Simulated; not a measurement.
SnSb, DFT, PBEsol, all-electron LAPW, scalar-relativistic, run on 1 thread of Intel(R) Xeon(R) 6975P-C (Granite Rapids) on a shared host.

The geometry is COD entry 1538645, unchecked; take it as a test cell. The listed cell was then made from it by scaling, straining or moving an atom.

Command: `dft run input.yaml --threads 1 --pin off --max-ram 3072MiB --backend cpu --events-out ev --progress --plain --runs-dir out`

```yaml
crystal:
  lattice:
    - [3.5480842322, 0.0, 0.0]
    - [0.0, 3.5480842322, 0.0]
    - [0.0, 0.0, 3.5480842322]
  atoms:
    - { symbol: Sn, position: [0.5, 0.5, 0.5] }
    - { symbol: Sb, position: [0.0, 0.0, 0.0] }
kpoints:
  mp_grid: { grid: [9, 9, 9] }
  band_path:
    path:
      - [0.0, 0.0, 0.0]
      - [0.0, 0.5, 0.0]
      - [0.5, 0.5, 0.0]
      - [0.0, 0.0, 0.0]
      - [0.5, 0.5, 0.5]
      - [0.0, 0.5, 0.0]
      - [0.5, 0.5, 0.5]
      - [0.5, 0.5, 0.0]
    npoints: 5
scf:
  occupations: { method: fermi_dirac, width: 0.05 }
hamiltonian:
  xc: pbesol
  pseudopotentials: { kind: all_electron, lapw: { basis_error: 0.00025 } }
output:
  forces: true
  stress: true
  eigenvalues: true
```

Question: How large is the problem that the program sets up?

Answer: 35 irreducible k-points, 365 plane waves at Γ, 27 bands.

Question: Estimate the wall time and the peak memory.

Answer: 11 s of wall time for 8 SCF iterations, with a peak of 0.39 GiB. Times on shared machines scatter by tens of per cent.
